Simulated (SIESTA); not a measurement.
## ZrCu under changes of volume

One of the cells (17.550 Å³/atom); the others are scaled copies at fixed shape and fractional positions:

```
Zr Cu
1.0
     3.27421    0.00000    0.00000
     0.00000    3.27421    0.00000
     0.00000    0.00000    3.27421
Zr Cu
1 1
Direct
  0.50000 0.50000 0.50000
  0.00000 0.00000 0.00000
```

The cell comes from a database or a generator and needn't be the stable form of this composition.

```yaml
Program: SIESTA 5.4.2
Functional: PBE
Potentials_or_basis: PseudoDojo 0.4 standard (PBE files)
Basis: DZP (energy shift 0.002 Ry)
Grid_cutoff: 800 Ry
Energy_shift: 0.002 Ry
k_mesh: 8 × 8 × 8
Occupations: fermi-dirac, width 0.05 eV
Spin: no spin polarisation
```

```tsv
volume (Å³/atom)	energy over the lowest point (meV/atom)	pressure (GPa)
16.174	44.04	11.2
16.518	?	?
16.862	9.99	5.1
17.550	0.00	-0.1
17.895	2.68	-2.3
18.239	9.83	-4.2
```

Task: What does the run at 16.518 Å³/atom give?

Result: Energy over the lowest point 23.70 meV/atom; pressure 8.0 GPa.

Worked out: A Birch-Murnaghan fit of order 3 (a polynomial in V^(-2/3)) to the other rows has its minimum at 17.53 Å³/atom with B0 = V·E''(V) = 118 GPa and B' = 4.0. It gives 23.70 meV/atom at 16.518 Å³/atom, against the run's 23.70, and -dE/dV = 7.9 GPa, against 8.0.

Energies are extrapolated to zero smearing.

Caveats: semicore shells carry a single zeta, which can move pressures by several GPa and volumes by a few percent; the basis of atomic orbitals isn't converged, which shifts pressures, moduli and gaps.

Run times: 6 timed runs behind this (PBE single point; inputs of 2 atoms) took 2.3 to 2.4 min of wall time each (median 2.4 min), on one thread of Arm Neoverse V1. Launch command of the longest: `siesta ZrCu.fdf > ZrCu.out 2>&1`. The hosts were shared with other jobs.
